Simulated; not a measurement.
# Zr: a single-point run

The task is a single-point run on Zr.

Program: an electronic-structure code. Level of theory: DFT, PBE, PAW with the program's default frozen-core files, scalar-relativistic (as first typed). These are calculated values, not measurements.

## (1) The starting structure

It takes space group Im-3m (No. 229, cubic). Conventional cell: a = 2.507 Å, b = 2.507 Å, c = 2.507 Å, α = 90.00°, β = 90.00°, γ = 90.00°. Zr (site symmetry m-3m) has 8 Zr at 2.17 Å as nearest neighbours.

As a file:

```xyz
1
Lattice="-1.2536 1.2536 1.2536 1.2536 -1.2536 1.2536 1.2536 1.2536 -1.2536" Properties=species:S:1:pos:R:3 pbc="T T T"
Zr    0.0000    0.0000    0.0000
```

## (2) The run

input.yaml

```yaml
crystal:
  lattice:
    - [-1.25359309, 1.25359309, 1.25359309]
    - [1.25359309, -1.25359309, 1.25359309]
    - [1.25359309, 1.25359309, -1.25359309]
  atoms:
    - { symbol: Zr, position: [0.0, 0.0, 0.0] }
kpoints:
  mp_grid: { grid: [13, 13, 13] }
  band_path:
    path:
      - [0.0, 0.0, 0.0]
      - [0.5, -0.5, 0.5]
      - [0.0, 0.0, 0.5]
      - [0.0, 0.0, 0.0]
      - [0.25, 0.25, 0.25]
      - [0.5, -0.5, 0.5]
      - [0.25, 0.25, 0.25]
      - [0.0, 0.0, 0.5]
    npoints: 5
scf:
  occupations: { method: fermi_dirac, width: 0.05 }
  max_iter: 50
hamiltonian:
  xc: pbe
  pseudopotentials: { kind: paw }
output:
  forces: true
  stress: true
  eigenvalues: true
  efg: { contact_densities: true }
```

The run is started by

```sh
> dft run input.yaml --threads 1 --pin off --max-ram 2048MiB --backend cpu --events-out ev --progress --plain --runs-dir out
```

What happens when this is run?

The run converged and reported no error, with warnings (gradients without spin orbit). It gives a pressure of 670 GPa, which is large; a structure far from rest gives such values too, whatever the setting.

The structure is squeezed far below its natural size. The shortest distance in the input is 2.17 Å.

Remedy: use the intended lattice or bond lengths.

Time and hardware: of two timed runs behind this, the shorter took 2.2 s of wall time and the longer 2.8 s, on one thread of Arm Neoverse V1. The hosts were shared, and the program was a development build.
